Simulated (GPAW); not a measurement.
Runs of GPAW 26.7.0 on BN. It takes space group P6_3/mmc (No. 194, hexagonal). Conventional cell: a = 2.498 Å, b = 2.498 Å, c = 6.636 Å, α = 90.00°, β = 90.00°, γ = 120.00°. N (site symmetry -6m2) has 3 B at 1.44 Å as nearest neighbours. Around B (site symmetry -6m2) lie 3 N at 1.44 Å. 

```tsv
task	level	potentials or basis	cell	band path	band points	optimizer	fmax	max steps	gap on the mesh (eV)	pressure (GPa)
band structure	r2SCAN	GPAW PAW data sets (gpaw-data 1.2.1), pw	as given	GMKGALHA,LM,KH	100	-	-	-	5.02	0.2
relaxation of cell and atoms	RPBE+D3	the program's PAW data sets (release 1.2.1) made for this functional, pw	relaxed	-	-	LBFGS	0.05 eV/Å	100	4.49	-0.7
band structure	PBEint	PAW data sets generated in the run's folder for this functional, pw	as given	GMKGALHA,LM,KH	60	-	-	-	(a)	3.5
band structure	LDA	the program's PAW data sets (release 1.2.1) made for this functional, pw	as given	GMKGALHA,LM,KH	80	-	-	-	(b)	-3.7
```

Alike in all rows: no spin polarisation; k mesh 9 × 9 × 3; cutoff (eV) 800; smearing fermi-dirac 0.05 eV.

Q: Estimate the missing entries.

A: (a) 4.38; (b) 4.25.

Caveats: the mesh misses the band edges, which the band path finds closer together (some runs); the PAW data sets were made with another functional, which shifts forces and pressure a little (some runs); the real-space grid changes only in steps as the cell moves (some runs); an odd mesh through Γ misses points on the zone boundary, where band edges often lie (some runs).

Wall time of the runs with 4 atoms in the input: PBEint band structure, 54 s; LDA band structure, 61 s; RPBE+D3 cell relaxation, 86 s; r2SCAN band structure, 3.5 min. They ran on one thread of Arm Neoverse V1. This isn't a like-for-like benchmark. The hosts were shared, so the times are rough.
